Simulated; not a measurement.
A 2-atom cell of TlF started from a crystallographic database (r2SCAN+rVV10 geometry), in the program:

```
Tl F
1.0
    -1.94872    1.94872    2.75708
     1.94872   -1.94872    2.75708
     1.94872    1.94872   -2.75708
Tl F
1 1
Cartesian
  0.0000 0.0000 0.0000
  0.0000 0.0000 2.7571
```

G0W0@PBE with 229 empty bands, a screening cutoff of 180 eV and a 6×6×6 mesh (PAW, contour deformation) gives 3.111 eV over the mesh points, from a PBE gap of 1.935 eV; it sums over 239 bands with 259 plane waves in the screening and a wave cutoff of 420 eV. No extrapolation in bands, cutoff or mesh was made for G0W0. The values are computed, spin-unpolarised, and not measurements.

Problem. Estimate the gap with empty bands 445, screening cutoff 260 eV.

Solution. 3.210 eV (+0.099 eV), from a Kohn-Sham gap of 1.935 eV.

Problem. Another run gave a Kohn-Sham gap of 1.940 eV and a G0W0 gap of 3.084 eV, summing over 239 bands with 259 plane waves in the screening and a wave cutoff of 1320 eV. What was changed?

Solution. Potentials of the kind norm-conserving. The wave cutoff gives it away.

Problem. Estimate the gap with mesh 8×8×8, empty bands 68, screening cutoff 80 eV.

Solution. 2.936 eV (-0.175 eV), from a Kohn-Sham gap of 1.935 eV.

Problem. Estimate the gap with starting point HSE06.

Solution. 3.688 eV (+0.577 eV), from a Kohn-Sham gap of 2.858 eV.

Spin-orbit coupling is left out; in compounds of Pb, Bi, Tl or Hg it can lower a gap by up to about 1 eV, split its edges or invert the bands.

With a shallow d shell on the cation, G0W0 converges slowly in bands and cutoff, so these values are in doubt.

Time and hardware: 5 timed runs behind this (inputs of 2 atoms) took 19 to 52 s of wall time each (median 41 s), on one NVIDIA H100 GPU, with 2 threads of AMD EPYC 7R13 (Zen 3). The hosts were shared with other jobs. The program was a development build.
